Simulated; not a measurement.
# TaSeS (P3m1) in the unnamed code: band structure with HSE06

Aim: the band structure of TaSeS with HSE06.

All numbers are computed with the unnamed code; they aren't measurements. Logs are shortened: lines on timing, memory, paths and dates and some standing lists are left out, and cuts for length are marked.

### 1 Starting point

The structure is trigonal, space group P3m1 (No. 156). The conventional cell has a = 3.433 Å, b = 3.433 Å, c = 6.400 Å, α = 90.00°, β = 90.00°, γ = 120.00°. Ta (site symmetry 3m) has 3 S at 2.49 Å and 3 Se at 2.62 Å as nearest neighbours. Se (site symmetry 3m) is surrounded by 3 Ta at 2.62 Å. S (site symmetry 3m) has 3 Ta at 2.49 Å as nearest neighbours.

The cell comes from a database or a generator and needn't be the stable form of this composition.

### 2 Band structure, HSE06

File input:

```
crystal:
  lattice:
    - [3.4333277683, 0.0, 0.0]
    - [-1.7166638842, 2.9733490669, 0.0]
    - [0.0, 0.0, 6.39995]
  atoms:
    - { symbol: Ta, position: [0.0, 0.0, 0.010597] }
    - { symbol: Se, position: [0.6666666667, 0.3333333333, 0.743908] }
    - { symbol: S, position: [0.3333333333, 0.6666666667, 0.245495] }
hamiltonian:
  xc: hse06
  pseudopotentials: { kind: paw }
kpoints:
  mp_grid: { grid: [6, 6, 4] }
  band_path:
    path:
      - [[0.0, 0.0, 0.0], [0.5, 0.0, 0.0], [0.3333333333, 0.3333333333, 0.0], [0.0, 0.0, 0.0], [0.0, 0.0, 0.5], [0.5, 0.0, 0.5], [0.3333333333, 0.3333333333, 0.5], [0.0, 0.0, 0.5]]
      - [[0.5, 0.0, 0.5], [0.5, 0.0, 0.0]]
      - [[0.3333333333, 0.3333333333, 0.0], [0.3333333333, 0.3333333333, 0.5]]
    npoints: 4
scf:
  occupations: { method: fermi_dirac, width: 0.05 }
  n_extra_bands: 7
output:
  forces: true
  stress: true
  eigenvalues: true
  fatbands: false
```

Potentials or basis: unnamed-code PAW.

Standard output:

```text
Warning: output.stress: scf.convergence.dr2_threshold = 1e-7 eV (the SCF's general default) is looser than the 3e-10 eV advised for a printed stress (1e-10 eV for each atom of the cell: 3). What an SCF threshold leaves in a stress goes as its square root, and in the free energy as the threshold itself, and one threshold admits the most on a small cell: of the crystals measured, under no hybrid functional and no lock of the moments, on runs that ended without the residual-converged pass, on stresses that held no estimate of that error, the worst erred by over 100 MPa in a component at 1e-7 eV an atom and by under 5 at 1e-10. Set scf.convergence.dr2_threshold to 3e-10 eV or tighter. The threshold is an SCF's pass mark: one that does not reach it within its budget of iterations ends unconverged, or closes short of it on a stop that the run arms, and scf.convergence.dr2_threshold's page says what that costs each kind of run
Warning: output.stress: scf.exx.energy_threshold = 1e-6 eV is looser than the 3e-8 eV advised for a stress under a hybrid functional (1e-8 eV for each atom of the cell: 3). Every SCF of the exchange loop can meet its threshold on dr2 while the loop round them stops early: no threshold on dr2 bounds what that leaves in the stress. Set scf.exx.energy_threshold to 3e-8 eV or tighter. The threshold is the loop's pass mark: a loop that does not reach it within its budget of cycles ends unconverged, and scf.exx.energy_threshold's page has the law
scf.n_extra_bands = 7 over 18 filled bands (N_el = 35.0): the run solves 25 bands
GPUs: using 1 of 1 available (devices: 1).
Engine: dft, x86_64-unknown-linux-gnu
Pseudopotentials: kind: paw
Pseudopotential: Ta, paw, valence charge 13, recommended cutoff 420 eV (normal), Ta.paw
Pseudopotential: Se, paw, valence charge 16, recommended cutoff 420 eV (normal), Se.paw
Pseudopotential: S, paw, valence charge 6, recommended cutoff 420 eV (normal), S.paw
Functional definition: HSE06
  parameter a = 0.25
  parameter omega = 0.11/bohr
  exchange = pbe_x - a*pbe_x_sr(omega) + a*exact_x_sr(omega)
  correlation = pbe_c
device memory: the entry about to start is reckoned to put 0.7 GiB on a device that reports 51.9 GiB free (of which the cap on the GPU budget leaves the run 18.0 GiB)
GPU FFT provider: cuFFT
GPU libraries: cuBLAS 13.8.2, cuFFT 12.4.0, cuSOLVER 12.3.4
Crystal: 3 atoms, lattice volume = 65.334 Å³
Basis set: ecut = 420 eV, 1305 PW (Γ), exchange–correlation on 48×48×90 points (8 copies of the dense FFT grid, shifted against one another)
Bands: 25, of which v1, the nominal top of the filled ones, is band 18 counted from 1 (17 counted from 0)
Symmetry: 6 space group operations
Space group: P3m1 (ITA 156), of the structure as read, at distance tolerance 4.0e-5 Å
k-points: 24 of 144 (time reversal used)
Non-local potential: Ta, projectors of the file, l = 0: 3, l = 1: 2, l = 2: 2, l = 3: 1
Non-local potential: Se, projectors of the file, l = 0: 2, l = 1: 2, l = 2: 3, l = 3: 1
Non-local potential: S, projectors of the file, l = 0: 2, l = 1: 2, l = 2: 2
PAW form: soft (Blöchl's): semilocal exchange-correlation on the pseudo side does not see the compensation charge
PAW frozen core: Ta, regenerated for the run's functional, and the local potential with it (the file was generated under x = pbe(κ = 0.804, μ = 0.2195149727645171), c = pbe(β = 0.06672455060314922))
PAW frozen core: Se, regenerated for the run's functional, and the local potential with it (the file was generated under x = pbe(κ = 0.804, μ = 0.2195149727645171), c = pbe(β = 0.06672455060314922))
PAW frozen core: S, regenerated for the run's functional, and the local potential with it (the file was generated under x = pbe(κ = 0.804, μ = 0.2195149727645171), c = pbe(β = 0.06672455060314922))
PAW one-centre angular grid: Ta, 590 points (default); XC on 64 Gauss nodes
PAW one-centre angular grid: Se, 590 points (default); XC on 64 Gauss nodes
PAW one-centre angular grid: S, 110 points (default); XC on 64 Gauss nodes
Initial density: superposition of atomic densities (neutral atoms: chi_scale 0, normalization atom), corrected by the library's trained network
Initial wavefunctions: pseudopotential atomic-orbital guess
GPU buffer pool allocated for 25920 grid points (all kernels)
GPU transforms: local potential and band sums: pruned to the plane-wave sphere, on 24×24×45
Functional: x = pbe(κ = 0.804, μ = 0.2195149727645171), c = pbe(β = 0.06672455060314922), warm-up for x = pbe(κ = 0.804, μ = 0.2195149727645171) + 0.25 (exact − pbe) at short range (hse, ω = 0.20786987370883472 Å⁻¹), c = pbe(β = 0.06672455060314922); HSE06 as pw.x's `hse` composes it (authors' and Libxc's form: `xc: wpbeh`)
SCF iter   1: F=—  HF=-16306.111982 eV  |F-HF|=—  |Δ(HF+E_count)|=         —  Δρ=4.61e-3  dr2=3.05e-2  ethr=1.77e-3  ⟨swp⟩=9.4  Hψ=2580  notcnv=0
preconditioner: auto → Kerker (q_TF=auto, 2.459 Å⁻¹)  [metal: Δε(μ)=0.031 eV  Ē_g=10.195 eV  σ=0.050 eV  W_gap=0.15  n_scr=22 (ndim 8)  ℏωp=18.9 eV  f_vac=0.045  D(μ)=2.83/eV (n_scr^D=22)]
SCF iter   2: F=—  HF=-16306.106593 eV  |F-HF|=—  |Δ(HF+E_count)|=   5.39e-3  Δρ=1.83e-3  dr2=3.17e-3  ethr=8.70e-5  ⟨swp⟩=4.9  Hψ=1431  notcnv=0  defer=17
iter 3 solved again at ethr=8.09e-7 eV; its pass at ethr=9.07e-6 eV (dr2=2.83e-4 eV) is discarded
SCF iter   3: F=—  HF=-16306.106304 eV  |F-HF|=—  |Δ(HF+E_count)|=   2.89e-4  Δρ=6.08e-4  dr2=2.87e-4  ethr=8.09e-7  ⟨swp⟩=2.3  Hψ=2247  notcnv=0  defer=1
SCF iter   4: F=—  HF=-16306.106313 eV  |F-HF|=—  |Δ(HF+E_count)|=   9.82e-6  Δρ=1.30e-4  dr2=2.55e-5  ethr=8.09e-7  ⟨swp⟩=3.0  Hψ=1205  notcnv=0
[... 26 lines left out ...]
SCF iter   7: F=—  HF=-16308.715704 eV  |F-HF|=—  |Δ(HF+E_count)|=   5.11e-5  Δρ=5.86e-5  dr2=7.36e-6  ethr=3.57e-7  ⟨swp⟩=3.0  Hψ=1125  notcnv=0
SCF iter   8: F=—  HF=-16308.715716 eV  |F-HF|=—  |Δ(HF+E_count)|=   1.26e-5  Δρ=6.09e-5  dr2=1.02e-5  ethr=1.15e-8  ⟨swp⟩=4.2  Hψ=1730  notcnv=0
SCF iter   9: F=-16308.715715 eV  HF=-16308.715715 eV  |F-HF|=1.48e-7  |Δ(HF+E_count)|=   1.41e-6  Δρ=1.26e-5  dr2=1.05e-6  ethr=1.15e-8  ⟨swp⟩=3.0  Hψ=1128  notcnv=0
SCF 2 stopped early in 9 iterations: F = -16308.715715 eV  dr2 = 1.05e-6
  Residual-converged pass: ⟨swp⟩=4.0  Hψ=1518  notcnv=0  max |occ|·‖R‖ = 6.6e-6 eV (tolerance 6.7e-6 eV)  dr2=1.04e-6  dr2_onsite=1.03e-7  max |Δocc| = 1.6e-9
hybrid outer 1: dexx = +8.513e-3 eV, tail = 5.32e-5 eV
GPU FFT provider: cuFFT
GPU libraries: cuBLAS 13.8.2, cuFFT 12.4.0, cuSOLVER 12.3.4
GPU buffer pool allocated for 25920 grid points (all kernels)
GPU transforms: local potential and band sums: pruned to the plane-wave sphere, on 24×24×45
Exchange kernel: α = 0.2500, screened, ω = 0.2079 Å⁻¹, Wigner–Seitz truncation, v(0) = 1045.8157 eV·Å³, q-mesh 6×6×4, nearest image of the exchange supercell L = 20.60 Å, pair-density grid 15×15×27, without the augmentation charges, whose exchange is taken in its separable form by FFT convolution over the k-point mesh (sized by the pseudopotential files, 20×20×45 at the most), smooth part of the exact exchange by density-matrix convolution in up to 4.70 GiB of GPU memory as planned if the GPU has room (build and FFT work areas not counted)
Frozen-core exchange: fock
SCF iter   1: F=—  HF=-16308.715807 eV  |F-HF|=—  |Δ(HF+E_count)|=         —  Δρ=5.87e-5  dr2=1.24e-6  ethr=7.59e-7  ⟨swp⟩=3.7  Hψ=1252  notcnv=0
preconditioner: auto → Kerker (q_TF=auto, 2.459 Å⁻¹)  [metal: Δε(μ)=0.050 eV  Ē_g=11.569 eV  σ=0.050 eV  W_gap=0.24  n_scr=22 (ndim 8)  ℏωp=18.9 eV  f_vac=0.049  D(μ)=2.45/eV (n_scr^D=22)]
SCF iter   2: F=—  HF=-16308.715807 eV  |F-HF|=—  |Δ(HF+E_count)|=   5.84e-8  Δρ=2.95e-5  dr2=3.59e-7  ethr=3.30e-9  ⟨swp⟩=4.0  Hψ=1591  notcnv=0
SCF iter   3: F=—  HF=-16308.715807 eV  |F-HF|=—  |Δ(HF+E_count)|=   3.67e-8  Δρ=1.16e-5  dr2=1.15e-7  ethr=7.79e-10  ⟨swp⟩=3.0  Hψ=1447  notcnv=0
SCF iter   4: F=—  HF=-16308.715807 eV  |F-HF|=—  |Δ(HF+E_count)|=   2.70e-7  Δρ=4.72e-6  dr2=3.56e-8  ethr=1.45e-10  ⟨swp⟩=4.5  Hψ=1665  notcnv=0  defer=4
SCF iter   5: F=—  HF=-16308.715807 eV  |F-HF|=—  |Δ(HF+E_count)|=   4.98e-9  Δρ=1.95e-6  dr2=6.59e-9  ethr=6.84e-11  ⟨swp⟩=2.9  Hψ=1116  notcnv=0
SCF iter   6: F=—  HF=-16308.715807 eV  |F-HF|=—  |Δ(HF+E_count)|=   9.42e-9  Δρ=1.61e-6  dr2=3.32e-9  ethr=1.28e-11  ⟨swp⟩=4.2  Hψ=1545  notcnv=0  defer=6
SCF iter   7: F=—  HF=-16308.715807 eV  |F-HF|=—  |Δ(HF+E_count)|=  6.44e-10  Δρ=4.07e-7  dr2=2.28e-10  ethr=8.18e-12  ⟨swp⟩=2.9  Hψ=1068  notcnv=0
SCF iter   8: F=-16308.715807 eV  HF=-16308.715807 eV  |F-HF|=4.37e-11  |Δ(HF+E_count)|=  5.02e-10  Δρ=2.95e-7  dr2=6.97e-11  ethr=1.00e-12  ⟨swp⟩=3.0  Hψ=1152  notcnv=0
SCF 3 converged in 8 iterations: F = -16308.715807 eV  dr2 = 6.97e-11
  Residual-converged pass: ⟨swp⟩=3.1  Hψ=1373  notcnv=0  max |occ|·‖R‖ = 2.7e-7 eV (tolerance 2.7e-7 eV)  dr2=6.98e-11  dr2_onsite=3.16e-12  max |Δocc| = 5.5e-13
hybrid outer 2: dexx = +4.344e-7 eV, tail = 1.22e-8 eV, Δε = 1.47e-3 eV (about 4.18e-5 eV left of the loop's levels), ΔF = 1.49e-2 eV/Å (tail 1.99e-3)
GPU FFT provider: cuFFT
GPU libraries: cuBLAS 13.8.2, cuFFT 12.4.0, cuSOLVER 12.3.4
GPU buffer pool allocated for 25920 grid points (all kernels)
GPU transforms: local potential and band sums: pruned to the plane-wave sphere, on 24×24×45
Exchange kernel: α = 0.2500, screened, ω = 0.2079 Å⁻¹, Wigner–Seitz truncation, v(0) = 1045.8157 eV·Å³, q-mesh 6×6×4, nearest image of the exchange supercell L = 20.60 Å, pair-density grid 15×15×27, without the augmentation charges, whose exchange is taken in its separable form by FFT convolution over the k-point mesh (sized by the pseudopotential files, 20×20×45 at the most), smooth part of the exact exchange by density-matrix convolution in up to 4.70 GiB of GPU memory as planned if the GPU has room (build and FFT work areas not counted)
Frozen-core exchange: fock
SCF iter   1: F=—  HF=-16308.715807 eV  |F-HF|=—  |Δ(HF+E_count)|=         —  Δρ=1.41e-6  dr2=5.02e-10  ethr=1.75e-10  ⟨swp⟩=7.3  Hψ=1485  notcnv=0
SCF iter   2: F=-16308.715807 eV  HF=-16308.715807 eV  |F-HF|=1.46e-11  |Δ(HF+E_count)|=  1.42e-10  Δρ=3.44e-7  dr2=3.85e-11  ethr=1.41e-12  ⟨swp⟩=4.0  Hψ=1471  notcnv=0
SCF 4 converged in 2 iterations: F = -16308.715807 eV  dr2 = 3.85e-11
  Residual-converged pass: ⟨swp⟩=3.0  Hψ=1198  notcnv=0  max |occ|·‖R‖ = 2.6e-7 eV (tolerance 2.7e-7 eV)  dr2=3.86e-11  dr2_onsite=3.51e-11  max |Δocc| = 5.7e-13
hybrid outer 3: dexx = +1.581e-10 eV, tail = 1.52e-10 eV, Δε = 2.22e-5 eV (about 3.32e-6 eV left of the loop's levels), ΔF = 9.49e-5 eV/Å (tail 1.12e-4)
device memory: the entry about to start is reckoned to put 0.5 GiB on a device that reports 48.6 GiB free (of which the cap on the GPU budget leaves the run 18.0 GiB)
NSCF: frozen V_eff on 39 k-points, pencils in batches of 32, up to order 112
hybrid SCF converged: 3 outer / 19 inner (+10 warm-up), last move |dexx| = 1.58e-10 eV, tail = 1.52e-10 eV
Stability not checked: this state was not tested for a lower state beside it, because the functional holds exact exchange (a hybrid, or Hartree-Fock), whose exchange loop this test does not read (fock_operator; see scf.lower_state_search)
Free energy (F): -16308.715807 eV
Frozen-core exchange: fock
Harris-Foulkes:  -16308.715807 eV  (|F-HF|=1.46e-11)
Internal energy: -16308.696895 eV  (E = F + TS)
E sigma→0 (E₀):  -16308.706351 eV
Entropy (-TS):   -0.018912 eV (-6.304 meV/atom)
Fermi energy:    10.391396 eV
--- Per-component energies (eV) ---
  E_band       = -646.933626
  E_kinetic    = 586.801648
  E_local      = -4003.340121  (includes V_loc(G=0)·N_el)
  E_nonlocal   = -552.041693
  E_hartree    = 1844.756096
  E_xc         = -335.783629
  E_vxc        = -310.772975  (∫ρ·V_xc dr)
  E_exx        = -115.301075  (= α·E_x^exact, valence–valence)
  E_paw        = -10876.127754  (= ΣΔE_a)
  E_vpaw       = 173.509779  (= ΣTr[D̂ρ^β])
  E_aug_tail   = -0.000431  (compensation charges beyond the density's cutoff)
  E_ewald      = -2853.142623
  E_core_change = -4.517314  (= ΣΔE_core)
  E_smearing   = -0.018912  (= −TS)
  E_closure    = 0.000000  (closes the sum)
  Σ components = -16308.715807   (vs F -16308.715807, Δ=0.00e0)
--- Forces (eV/Å), atoms counted from 1 ---
  atom   1  Ta     0.00000000     0.00000000    -0.21055063
  atom   2  Se     0.00000000     0.00000000     0.64754788
  atom   3  S     -0.00000000    -0.00000000    -0.43699990
  max |Σ_I F_I| component: 2.65e-6 eV/Å
--- Stress (GPa, compression-positive) ---
       -2.109613       0.000000       0.000000
        0.000000      -2.109613       0.000000
        0.000000       0.000000      -3.922493
  P = ⅓ Tr σ = -2.7139 GPa (-27.139 kbar)
--- Band table (eV; the first three rows and the last of 24) ---
  k-point 0: bands = ["-62.5949", "-41.6387", "-41.6387", "-41.6303", "-41.6303", "-41.6256", "-27.6256", "-27.5979", "-27.5979", "-6.2547", "-4.5969", "2.7198", "6.0485", "6.0485", "8.2403", "9.7186", "9.7186", "10.4085", "10.5917", "10.5917", "14.5686", "14.5686", "15.3659", "16.1040", "20.0581"]
  k-point 1: bands = ["-62.5949", "-41.6387", "-41.6387", "-41.6303", "-41.6303", "-41.6256", "-27.6258", "-27.5979", "-27.5979", "-6.1599", "-4.7645", "3.1556", "6.0593", "6.0593", "7.2056", "9.6649", "9.6649", "10.5839", "10.5839", "10.9625", "14.7068", "14.7068", "15.7830", "16.4667", "20.1358"]
  k-point 2: bands = ["-62.5949", "-41.6387", "-41.6387", "-41.6303", "-41.6303", "-41.6256", "-27.6261", "-27.5979", "-27.5979", "-6.0404", "-4.9532", "3.7645", "6.0702", "6.0702", "6.2226", "9.6126", "9.6126", "10.5761", "10.5761", "11.2747", "14.8499", "14.8499", "16.0797", "17.2812", "19.5185"]
  k-point 23: bands = ["-62.5814", "-41.6379", "-41.6374", "-41.6307", "-41.6302", "-41.6242", "-27.7924", "-27.7884", "-27.5638", "-4.2701", "-3.9649", "4.1947", "4.2096", "4.4363", "5.9179", "6.1371", "6.2522", "11.8118", "11.8216", "12.0474", "15.3475", "15.6514", "17.7782", "18.2340", "18.5855"]
```

It took 73 s on 1 × NVIDIA H100 80GB HBM3 with 2 threads of AMD EPYC 7R13 (Zen 3), shared host; peak memory 3 GiB.

What came out:

| Property | Result |
| --- | --- |
| Free energy | -16308.7158 eV |
| Pressure | -2.7 GPa |
| Largest force | 0.648 eV/Å |
| Band gap on the k mesh | none (metal or under the smearing width) |

Forces in eV/Å, atoms in the order of the input:
```
Ta   0.000  0.000 -0.211
Se   0.000  0.000  0.648
S    0.000  0.000 -0.437
```

Levels at the corners of the path, in eV from the Fermi level:
```tsv
point	band 13	band 14	band 15	band 16	band 17	band 18	band 19	band 20	band 21	band 22
Γ	-4.34	-4.34	-2.15	-0.67	-0.67	0.02	0.20	0.20	4.18	4.18
M	-5.53	-5.05	-4.43	-3.99	-2.35	-1.15	2.73	3.30	4.24	5.04
K	-6.20	-5.82	-4.56	-4.23	-4.04	1.64	1.96	2.09	4.15	4.17
Γ	-4.34	-4.34	-2.15	-0.67	-0.67	0.02	0.20	0.20	4.18	4.18
A	-4.32	-4.32	-4.17	-0.78	-0.78	0.18	0.18	0.88	4.46	4.46
L	-5.99	-5.03	-4.52	-3.03	-2.15	-1.48	2.73	3.28	4.44	4.52
H	-6.18	-5.96	-4.47	-4.25	-4.14	1.42	1.43	1.66	4.96	5.26
A	-4.32	-4.32	-4.17	-0.78	-0.78	0.18	0.18	0.88	4.46	4.46
L	-5.99	-5.03	-4.52	-3.03	-2.15	-1.48	2.73	3.28	4.44	4.52
M	-5.53	-5.05	-4.43	-3.99	-2.35	-1.15	2.73	3.30	4.24	5.04
K	-6.20	-5.82	-4.56	-4.23	-4.04	1.64	1.96	2.09	4.15	4.17
H	-6.18	-5.96	-4.47	-4.25	-4.14	1.42	1.43	1.66	4.96	5.26
```

Caveat: spin-orbit coupling is left out, which moves the levels of the heavy elements; this functional lacks dispersion, which binds the layers, so the pressure and a relaxed spacing across them are unreliable; the PAW data sets come from PBE, with cores solved anew for the run's functional, which leaves a small shift of forces and pressure; the thresholds are loose for stress.
